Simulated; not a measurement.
**EuCd2P2**

Computed with an electronic-structure code (plane waves, PAW, 500 eV cutoff): r²SCAN, scalar-relativistic, collinear spin, Γ-centred 8×8×4 mesh, 0.05 eV Gaussian smearing; PAW files: the program's generated set soft_2.

```
CELL_PARAMETERS angstrom
4.33502 0.00000 0.00000
-2.16751 3.75423 0.00000
0.00000 0.00000 7.11511
ATOMIC_POSITIONS crystal
Cd 0.66667 0.33333 0.36182
Cd 0.33333 0.66667 0.63818
Eu 0.00000 0.00000 0.00000
P 0.66667 0.33333 0.75296
P 0.33333 0.66667 0.24704
```

The chain of runs began from a structure of the Materials Project database, expanded in volume; all values here are this work's own. Such entries can be computed or ordered models and not known phases.

Magnetic state: ferromagnetic, site spin moments Eu 6.84 μB.

The run above is the reference. The same cell was run again with other input settings; several of them aren't fit for production, so the rows show the settings' effect and aren't properties of the material.

| keys changed | outcome | ΔE (meV/atom) | P (GPa) | gap on the mesh (eV) | cell moment (μB) | largest force component (eV/Å) | SCF iterations | rough core-seconds | new warnings |
| --- | --- | --- | --- | --- | --- | --- | --- | --- | --- |
| none (reference) | converged | 0.0 | 0.0 | 0.04 | 7.00 | 0.008 | – | – | – |
| hamiltonian.dispersion: "d4" | converged | – | -0.8 | 0.04 | 7.00 | 0.008 | 20 | 110 | – |
| scf.mixing.preconditioner: "resta"; hamiltonian.hubbard: {"sites": [{"species": "Eu", "l": "f", "u_eff": 4.0}], "double_counting": "fll"}; basis.xc_grid: 4 | converged | – | 0.6 | 0.75 | 7.00 | 0.100 | 18 | 110 | – |
| hamiltonian.xc: "r2scan" → "pbesol"; scf.occupations.method: "gaussian" → "cold" | converged | – | -2.7 | metal | 6.98 | 0.088 | 15 | 60 | – |
| scf.mixing.preconditioner: "kerker" | converged | 0.0 | 0.0 | 0.04 | 7.00 | 0.008 | 20 | 110 | – |
| scf.convergence.dr2_threshold: 1e-05; scf.n_extra_bands: 32 | converged | 0.0 | 0.0 | 0.04 | 7.00 | 0.008 | 16 | 180 | force scf threshold loose; stress scf threshold loose |

These changes also left energy (to 0.1 meV/atom), pressure, gap, moment and forces as in the reference: basis.ecutrho_ratio: 4 → 9; scf.lower_state_search: "light"; scf.convergence.dr2_threshold: 0.0001.

ΔE is the energy with the smearing extrapolated to zero. It is left out where the change alters the Hamiltonian or the spin treatment. The varied runs start from atomic densities (corrected by the program's trained start where that serves), with the default search for lower states unless a row changes it, while the reference went on from a saved state, so a magnet may end in another state whatever the setting.

What happens with these changes: kpoints.mp_grid.grid: [8, 8, 4] → [5, 5, 3]; scf.mixing.algorithm: "broyden"; scf.mixing.beta: 0.1?

outcome converged, ΔE (meV/atom) 5.2, P (GPa) 0.1, gap on the mesh (eV) 0.05, cell moment (μB) 7.00, largest force component (eV/Å) 0.015, SCF iterations 30, rough core-seconds 70.

What happens with these changes: basis.xc_grid: 1?

outcome converged, ΔE (meV/atom) 0.2, P (GPa) 0.0, gap on the mesh (eV) 0.04, cell moment (μB) 7.00, largest force component (eV/Å) 0.011, SCF iterations 19, rough core-seconds 100.

The pair part of a dispersion correction pulls inward (a three-body part mostly pushes out), and in metals and ionic crystals with large ions it often overbinds.

1 further run (cut off, refused for memory, with changed atoms or starts, or in doubt) is left out.

Of the reference: Semilocal functionals without a U place occupied f levels too high and empty ones too low, so gaps that touch them come out too small. Scalar-relativistic only: spin–orbit splittings of the heavy atoms' levels are missing. The run wasn't fully tested for a lower electronic state. Site moments are of spin, integrated over atomic spheres. Only parallel moments were tried, so the real magnetic order may be another.

Hardware for the timed runs behind this: 4 threads of Arm Neoverse V1. The hosts were shared with other jobs. The program was a development build.
